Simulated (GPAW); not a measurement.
AlN:

```
CELL_PARAMETERS angstrom
0.00000 2.03452 2.03452
2.03452 0.00000 2.03452
2.03452 2.03452 0.00000
ATOMIC_POSITIONS crystal
Al 0.50000 0.50000 0.50000
N 0.00000 0.00000 0.00000
```

Measurements of this composition are mostly on another form, of space group No. 186.

| Item | Value |
| --- | --- |
| Program | GPAW 26.7.0 |
| Task | relaxation of cell and atoms |
| Functional | revPBE |
| Potentials or basis | the program's PAW data sets (release 1.2.1) made for this functional |
| Cutoff | 800 eV |
| Basis | pw |
| k mesh | 11 × 11 × 11 |
| Occupations | fermi-dirac, width 0.05 eV |
| Spin | no spin polarisation |

At the start: pressure 4.9 GPa; volume 8.42 Å³/atom.

Problem. How do energy, volume and symmetry change on relaxing?

Solution. Over 3 steps the energy falls by 3.3 meV/atom and the volume is 8.58 Å³/atom (+1.9 %); space group Fm-3m (No. 225, to 0.05 Å).

Step by step:
| step | energy change (eV) | largest force (eV/Å) | pressure (GPa) | volume (Å³) |
| --- | --- | --- | --- | --- |
| 1 | 0.0000 | 0.0000 | 4.88 | 16.84 |
| 2 | -0.0030 | 0.0000 | 3.44 | 16.94 |
| 3 | -0.0066 | 0.0000 | 0.05 | 17.16 |

Final structure:
```
CELL_PARAMETERS angstrom
0.00000 2.04737 2.04737
2.04737 0.00000 2.04737
2.04737 2.04737 0.00000
ATOMIC_POSITIONS crystal
Al 0.50000 0.50000 0.50000
N 0.00000 0.00000 0.00000
```

Caveat: the real-space grid changes only in steps as the cell moves.

The revPBE cell relaxation behind this (2 atoms in its input) took 21 s of wall time on one thread of Arm Neoverse V2. The host was shared with other jobs, which can slow a run.
